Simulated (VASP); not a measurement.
BAsO4: single point with PBE

Crystal: BAsO4.

```
As O B
1.0
    -2.22900    2.22900    3.39800
     2.22900   -2.22900    3.39800
     2.22900    2.22900   -3.39800
As O B
1 4 1
Direct
  0.00000 0.00000 0.00000
  0.02000 0.60000 0.90000
  0.88000 0.98000 0.58000
  0.70000 0.12000 0.10000
  0.40000 0.30000 0.42000
  0.75000 0.25000 0.50000
```

```yaml
Program: VASP 6.6.1
Task: single point
Functional: PBE
Potentials_or_basis: VASP PAW PBE potentials, release 64 (As, O, B)
Cutoff: 520 eV
k_mesh: 8 × 8 × 8
Occupations: fermi-dirac, width 0.05 eV
Spin: no spin polarisation
Further_INCAR_settings: ALGO = Normal; EDIFF = 1e-07; NBANDS = 25
```

| Quantity | Value |
| --- | --- |
| Pressure | 12.6 GPa |
| Largest force | 2.315 eV/Å |
| Band gap on the k mesh | 5.18 eV, indirect (least direct gap 5.60 eV) |

Forces in eV/Å, atoms in the order of the input:
```
As   0.000  0.000  0.000
O   -2.061  0.681 -0.804
O   -0.681 -2.061  0.804
O    2.061 -0.681 -0.804
O    0.681  2.061  0.804
B    0.000  0.000  0.000
```

Stress tensor (GPa, compression positive):
```
12.16  0.00  0.00
 0.00 12.16  0.00
 0.00  0.00 13.33
```

Levels at points of the mesh, in eV from the valence-band top:
| k point | band 13 | band 14 | band 15 | band 16 | band 17 | band 18 | band 19 | band 20 |
| --- | --- | --- | --- | --- | --- | --- | --- | --- |
| (0.00, 0.00, 0.00) | -0.92 | -0.52 | -0.43 | -0.43 | 5.18 | 8.18 | 10.00 | 10.00 |
| (0.50, 0.00, 0.00) | -1.12 | -0.86 | -0.40 | 0.00 | 6.42 | 8.74 | 9.49 | 9.68 |
| (0.50, 0.50, 0.00) | -0.59 | -0.56 | -0.36 | -0.11 | 6.56 | 8.87 | 9.34 | 10.07 |
| (0.50, 0.50, 0.50) | -2.02 | -1.78 | -0.07 | -0.07 | 7.28 | 8.37 | 8.37 | 9.29 |

Wall time 5.2 min on 1 thread of AMD EPYC 7R43 64-Core Processor (Zen 3) (shared host), peak memory 0.25 GiB.

Caveat: forces of over 1 eV/Å show positions far from the minimum, so gaps and moduli don't describe the material at rest. PBE gaps usually lie below the measured ones, often by a third to a half.
